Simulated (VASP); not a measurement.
# Si (Fd-3m) in VASP: notebook, part 2 of 2

VASP 6.6.1. Earlier steps stand in the parts before.

### Step 3. Single point, PBE

Input file INCAR:

```
SYSTEM = Si
PREC = Accurate ; ENCUT = 250
EDIFF = 1E-7 ; ISMEAR = 0
SIGMA = 0.02 ; LREAL = .FALSE.
LASPH = .TRUE. ; NELM = 60
ALGO = Normal ; ISIF = 2
LWAVE = .FALSE. ; LCHARG = .FALSE.
GGA = PE ; NBANDS = 11
```

Input file KPOINTS:

```
regular mesh
0
G
  8 8 8
  0 0 0
```

Input file POSCAR:

```
Si
1.0
    0.0000000000      2.7135600000      2.7135600000
    2.7135600000      0.0000000000      2.7135600000
    2.7135600000      2.7135600000      0.0000000000
Si
2
Direct
    0.7500000000      0.7500000000      0.7500000000
    0.5000000000      0.5000000000      0.5000000000
```

Potentials or basis: VASP PAW PBE potentials, release 64 (Si).

Run with:

```console
$ cat potpaw_PBE.64/Si/POTCAR > POTCAR
$ mpirun -np 1 vasp_std > vasp.out
```

OUTCAR:

```text
SYSTEM = Si
   PREC = Accurate
   ENCUT = 250
   EDIFF = 1E-7
   ISMEAR = 0
   LREAL = .FALSE.
   LASPH = .TRUE.
   NELM = 60
   ISIF = 2
   GGA = PE

 ion  position               nearest neighbor table
   1  0.750  0.750  0.750-   2 2.35   2 2.35   2 2.35   2 2.35
   2  0.500  0.500  0.500-   1 2.35   1 2.35   1 2.35   1 2.35

  LATTYP: Found a face centered cubic cell.
 ALAT       =     5.4271200000

  Lattice vectors:

 A1 = (   0.0000000000,   2.7135600000,   2.7135600000)
 A2 = (   2.7135600000,   0.0000000000,   2.7135600000)
 A3 = (   2.7135600000,   2.7135600000,   0.0000000000)

Analysis of symmetry for initial positions (statically):
=====================================================================
 Subroutine PRICEL returns:
 Original cell was already a primitive cell.

 Routine SETGRP: Setting up the symmetry group for a
 face centered cubic supercell.

 Subroutine GETGRP returns: Found 48 space group operations
 (whereof 24 operations were pure point group operations)
 out of a pool of 48 trial point group operations.

The static configuration has the point symmetry T_d .
 The point group associated with its full space group is O_h .

Analysis of symmetry for dynamics (positions and initial velocities):
=====================================================================
 Subroutine PRICEL returns:
 Original cell was already a primitive cell.

 Routine SETGRP: Setting up the symmetry group for a
 face centered cubic supercell.

 Subroutine GETGRP returns: Found 48 space group operations
 (whereof 24 operations were pure point group operations)
 out of a pool of 48 trial point group operations.

The dynamic configuration has the point symmetry T_d .
 The point group associated with its full space group is O_h .

 Subroutine INISYM returns: Found 48 space group operations
 (whereof 24 operations are pure point group operations),
 and found     1 'primitive' translations

----------------------------------------------------------------------------------------

                                     Primitive cell

  volume of cell :      39.9621

  direct lattice vectors                    reciprocal lattice vectors
     0.000000000  2.713560000  2.713560000    -0.184259792  0.184259792  0.184259792
     2.713560000  0.000000000  2.713560000     0.184259792 -0.184259792  0.184259792
     2.713560000  2.713560000  0.000000000     0.184259792  0.184259792 -0.184259792

  length of vectors
     3.837553354  3.837553354  3.837553354     0.319147321  0.319147321  0.319147321

  position of ions in fractional coordinates (direct lattice)
     0.750000000  0.750000000  0.750000000
     0.500000000  0.500000000  0.500000000

  ion indices of the primitive-cell ions
   primitive index   ion index
                 1           1
                 2           2

----------------------------------------------------------------------------------------

 KPOINTS: regular mesh

Automatic generation of k-mesh.
 Grid dimensions read from file:
 generate k-points for:    8    8    8

 Generating k-lattice:

  Cartesian coordinates                     Fractional coordinates (reciprocal lattice)
    -0.023032474  0.023032474  0.023032474     0.125000000  0.000000000  0.000000000
     0.023032474 -0.023032474  0.023032474     0.000000000  0.125000000  0.000000000
     0.023032474  0.023032474 -0.023032474     0.000000000  0.000000000  0.125000000

[... 40 lines left out ...]
   total plane-waves  NPLWV =   8000
   dimension x,y,z NGX =    20 NGY =   20 NGZ =   20
   dimension x,y,z NGXF=    40 NGYF=   40 NGZF=   40
   ions per type =               2
   NGX,Y,Z   is equivalent  to a cutoff of   8.66,  8.66,  8.66 a.u.
   NGXF,Y,Z  is equivalent  to a cutoff of  17.33, 17.33, 17.33 a.u.
 SYSTEM =  Si
   PREC   = accura    normal or accurate (medium, high low for compatibility)
   ISTART =      0    job   : 0-new  1-cont  2-samecut
   ICHARG =      2    charge: 1-file 2-atom 10-const
   ISPIN  =      1    spin polarized calculation?
   LNONCOLLINEAR =      F non collinear calculations
   LSORBIT =      F    spin-orbit coupling
   LASPH  =      T    aspherical Exc in radial PAW
   ENCUT  =  250.0 eV  18.37 Ry    4.29 a.u.   4.95  4.95  4.95*2*pi/ulx,y,z
   NELM   =     60;   NELMIN=  2; NELMDL= -5     # of ELM steps
   EDIFF  = 0.1E-06   stopping-criterion for ELM
   LREAL  =      F    real-space projection
   EDIFFG = 0.1E-05   stopping-criterion for IOM
   NSW    =      0    number of steps for IOM
   IBRION =     -1    ionic relax: 0-MD 1-quasi-New 2-CG
   NFREE  =      0    steps in history (QN), initial steepest desc. (CG)
   ISIF   =      2    stress and relaxation
   ISYM   =      2    0-nonsym 1-usesym 2-fastsym
   POTIM  = 0.5000    time-step for ionic-motion
   TEBEG  =    0.0;   TEEND  =   0.0 temperature during run
   PSTRESS=    0.0 pullay stress
   NELECT =       8.0000    total number of electrons
   NUPDOWN=      -1.0000    fix difference up-down
   EMIN   =  10.00;   EMAX   =-10.00  energy-range for DOS
   EFERMI =   0.00;   METHOD = LEGACY
   ISMEAR =     0;   SIGMA  =   0.02  broadening in eV -4-tet -1-fermi 0-gaus
   EFERMI_NEDOS =   21; number of points for ismear=-14 and -15
   IALGO  =     38    algorithm
   IMIX   =      4    mixing-type and parameters
     AMIX     =   0.40;   BMIX     =  1.00
     AMIX_MAG =   1.60;   BMIX_MAG =  1.00
  volume/ion in A,a.u.               =      19.98       134.84
  Fermi-wavevector in a.u.,A,eV,Ry     =   0.957684  1.809760 12.478691  0.917158
  Thomas-Fermi vector in A             =   2.086724
   LORBIT       =      0    0 simple, 1 ext, 2 COOP (PROOUT), +10 PAW based schemes
   GGA     = PE    functional components
   LHFCALC =     F    Hartree Fock is set to
   AEXX    =    0.0000 exact exchange contribution
   IVDW    =     0    specifies the selected vdW correction
   LEPSILON=     F    determine dielectric tensor
   LRPA    =     F    only Hartree local field effects (RPA)
 non-spin polarized calculation
 Gauss-broadening in eV      SIGMA  =   0.02
  energy-cutoff  :      250.00
  volume of cell :       39.96
 maximum number of plane-waves:       370
   NGX =  9   NGY =  9   NGZ =  9

 number of electron       8.0000004 magnetization

 Free energy of the ion-electron system (eV)
  ---------------------------------------------------
  ext. energy  EPLUGINS =         0.00000000
  ---------------------------------------------------
  free energy    TOTEN  =       -10.81933298 eV

  energy without entropy =      -10.81933298  energy(sigma->0) =      -10.81933298

 E-fermi :   5.9908     XC(G=0):  -9.4167

 val. band max:        5.8590619722   @ k =   0.0000   0.0000   0.0000
 cond. band min:       6.4763397980   @ k =   0.3750   0.3750   0.0000
 fundamental gap:      0.6172778259
 Fermi energy:         5.9908011867

 k-point     1 :       0.0000    0.0000    0.0000
  band No.  band energies     occupation
      1      -6.1240      2.00000
      2       5.8591      2.00000
      3       5.8591      2.00000
      4       5.8591      2.00000
      5       8.4270      0.00000
      6       8.4270      0.00000
      7       8.4270      0.00000
      8       9.2445      0.00000
      9      13.6459      0.00000
     10      13.6459      0.00000
     11      13.8168      0.00000
[... 309 lines left out ...]
 k-point    24 :      -0.3750    0.2500    0.1250
  band No.  band energies     occupation
      1      -3.2478      2.00000
      2      -0.9421      2.00000
      3       2.3975      2.00000
      4       3.6896      2.00000
      5       8.9355      0.00000
      6       8.9984      0.00000
      7      11.7904      0.00000
      8      13.0030      0.00000
      9      13.2734      0.00000
     10      16.4903      0.00000
     11      17.5948      0.00000

 [... further k-points ...]

------------------------ aborting loop because EDIFF is reached ----------------------------------------

  FORCE on cell =-STRESS in cart. coord.  units (eV):
  Direction    XX          YY          ZZ          XY          YZ          ZX
  --------------------------------------------------------------------------------------
  -------------------------------------------------------------------------------------
  Total        0.4889815      0.4889815      0.4889815      0.0000000      0.0000000     -0.0000000
  in kB       19.6044521     19.6044521     19.6044521      0.0000000      0.0000000     -0.0000000
  external PRESSURE =      19.6044521 kB  Pullay stress =       0.0000000 kB

 VOLUME and BASIS-vectors are now :
 -----------------------------------------------------------------------------
  energy-cutoff  :      250.00
  volume of cell :       39.96
      direct lattice vectors                 reciprocal lattice vectors
     0.000000000  2.713560000  2.713560000    -0.184259792  0.184259792  0.184259792
     2.713560000  0.000000000  2.713560000     0.184259792 -0.184259792  0.184259792
     2.713560000  2.713560000  0.000000000     0.184259792  0.184259792 -0.184259792

 POSITION                                       TOTAL-FORCE (eV/Angst)
 -----------------------------------------------------------------------------------
      4.07034      4.07034      4.07034        -0.000000     -0.000000     -0.000000
      2.71356      2.71356      2.71356         0.000000      0.000000      0.000000
 -----------------------------------------------------------------------------------
    total drift:                                0.000000     -0.000000      0.000000

  FREE ENERGIE OF THE ION-ELECTRON SYSTEM (eV)
  ---------------------------------------------------
  free  energy   TOTEN  =       -10.8193329826 eV

  energy  without entropy=      -10.8193329826  energy(sigma->0) =      -10.81933298
```

OSZICAR:

```text
N       E                     dE             d eps       ncg     rms          rms(c)
DAV:   1     0.920826163023E+00    0.92083E+00   -0.22330E+03   646   0.327E+02
DAV:   2    -0.107046426035E+02   -0.11625E+02   -0.11100E+02   869   0.642E+01
DAV:   3    -0.109985196365E+02   -0.29388E+00   -0.29333E+00   823   0.849E+00
DAV:   4    -0.110002595127E+02   -0.17399E-02   -0.17398E-02   731   0.833E-01
DAV:   5    -0.110002730419E+02   -0.13529E-04   -0.13529E-04   808   0.648E-02    0.534E+00
DAV:   6    -0.108748069069E+02    0.12547E+00   -0.70914E-02   719   0.109E+00    0.326E+00
DAV:   7    -0.108179104637E+02    0.56896E-01   -0.13718E-01   701   0.163E+00    0.189E-01
DAV:   8    -0.108190988203E+02   -0.11884E-02   -0.57005E-03   734   0.398E-01    0.809E-02
DAV:   9    -0.108193096843E+02   -0.21086E-03   -0.19714E-04   785   0.819E-02    0.599E-02
DAV:  10    -0.108193318346E+02   -0.22150E-04   -0.17111E-05   762   0.235E-02    0.490E-03
DAV:  11    -0.108193327797E+02   -0.94503E-06   -0.23333E-06   741   0.777E-03    0.335E-03
DAV:  12    -0.108193329260E+02   -0.14635E-06   -0.41822E-07   738   0.403E-03    0.267E-03
DAV:  13    -0.108193329826E+02   -0.56522E-07   -0.42375E-09   445   0.462E-04
   1 F= -.10819333E+02 E0= -.10819333E+02  d E =-.948423E-23
```

Run time: 5.2 s. Hardware: 1 thread of Intel Xeon Platinum 8375C at 2.90GHz (Ice Lake), shared host; peak memory 0.12 GiB.

What came out:

* Free energy: -10.8193 eV
* Band gap on the k mesh: 0.62 eV, indirect (least direct gap 2.57 eV)

Levels at points of the mesh, in eV from the valence-band top:
```csv
k point,band 1,band 2,band 3,band 4,band 5,band 6,band 7,band 8,band 9
"(0.00, 0.00, 0.00)",-11.98,0.00,0.00,0.00,2.57,2.57,2.57,3.39,7.79
"(0.50, 0.00, 0.00)",-9.65,-6.99,-1.21,-1.21,1.55,3.35,3.35,7.73,10.61
"(0.50, 0.50, 0.00)",-7.83,-7.83,-2.86,-2.86,0.71,0.71,10.14,10.14,11.09
```

Caveat: the cutoff is under 1.25 times the usual one of these potentials, so pressure, stress and relaxed cells hold a basis-set (Pulay) error. A k mesh can miss the band edges.

### Step 4. Single point, PBE

Changes to INCAR since step 3:

```diff
@@ -1,3 +1,3 @@
 SYSTEM = Si
-PREC = Accurate ; ENCUT = 250
+PREC = Accurate ; ENCUT = 300
 EDIFF = 1E-7 ; ISMEAR = 0
```

KPOINTS is that of step 3.

POSCAR is that of step 3.

Run with:

```console
$ cat potpaw_PBE.64/Si/POTCAR > POTCAR
$ mpirun -np 1 vasp_std > vasp.out
```

It took 4.9 s on 1 thread of Intel Xeon Platinum 8375C at 2.90GHz (Ice Lake), shared host; peak memory 0.13 GiB.

It converged, with:

```
Free energy            : -10.8336 eV
Pressure               : 2.0 GPa
Band gap on the k mesh : 0.61 eV, indirect (least direct gap 2.57 eV)
```

Levels at points of the mesh, in eV from the valence-band top:
```
           k point  band 1  band 2  band 3  band 4  band 5  band 6  band 7  band 8  band 9
(0.00, 0.00, 0.00)  -11.97    0.00    0.00    0.00    2.57    2.57    2.57    3.39    7.75
(0.50, 0.00, 0.00)   -9.64   -6.98   -1.20   -1.20    1.55    3.34    3.34    7.73   10.59
(0.50, 0.50, 0.00)   -7.82   -7.82   -2.86   -2.86    0.71    0.71   10.14   10.14   11.02
```

Caveat: the cutoff is under 1.25 times the usual one of these potentials, so pressure, stress and relaxed cells hold a basis-set (Pulay) error.
